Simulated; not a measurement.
Crystal: LiPd.

```
Pd Li
1.0
     2.97700    0.00000    0.00000
     0.00000    2.97700    0.00000
     0.00000    0.00000    2.97700
Pd Li
1 1
Direct
  0.50000 0.50000 0.50000
  0.00000 0.00000 0.00000
```

| Item | Value |
| --- | --- |
| Program | unnamed code |
| Task | relaxation of cell and atoms |
| Functional | LDA |
| Potentials or basis | built-in PAW |
| Cutoff | 420 eV (not typed: the program's choice for these potentials) |
| k mesh | 7 × 7 × 7 |
| Occupations | fermi-dirac, width 0.05 eV |
| Spin | no spin polarisation |

At the start: volume 13.19 Å³/atom.

Question: Where does the relaxation end?

Answer: It ends after 5 steps and the volume is 12.17 Å³/atom (-7.8 %); space group Pm-3m (No. 221, to 0.05 Å).

The path:
```csv
step,energy change (eV),largest force (eV/Å),volume (Å³)
1,0.0000,0.0000,26.38
2,-0.0450,0.0000,24.26
3,-0.0451,0.0000,24.35
4,-0.0451,0.0000,24.34
5,-0.0448,0.0000,24.34
```

Final structure:
```
CELL_PARAMETERS angstrom
2.89800 0.00000 0.00000
0.00000 2.89800 0.00000
0.00000 0.00000 2.89800
ATOMIC_POSITIONS crystal
Pd 0.50000 0.50000 0.50000
Li 0.00000 0.00000 0.00000
```

Caveat: the plane-wave basis is chosen anew once the cell has moved, so the energies of steps on either side of that aren't comparable; the PAW data sets come from PBE, with cores solved anew for the run's functional, which leaves a small shift of forces and pressure.

Time and hardware: the LDA cell relaxation behind this (2 atoms in its input) took 2.1 s (wall time) on 2 threads of Arm Neoverse V2, with a peak memory of 0.26 GiB. The command was `dft run input.yaml --threads 2 --pin off --max-ram 5632MiB --backend cpu --events-out ev --progress --plain --runs-dir out`. The host was shared, and the program was a development build.
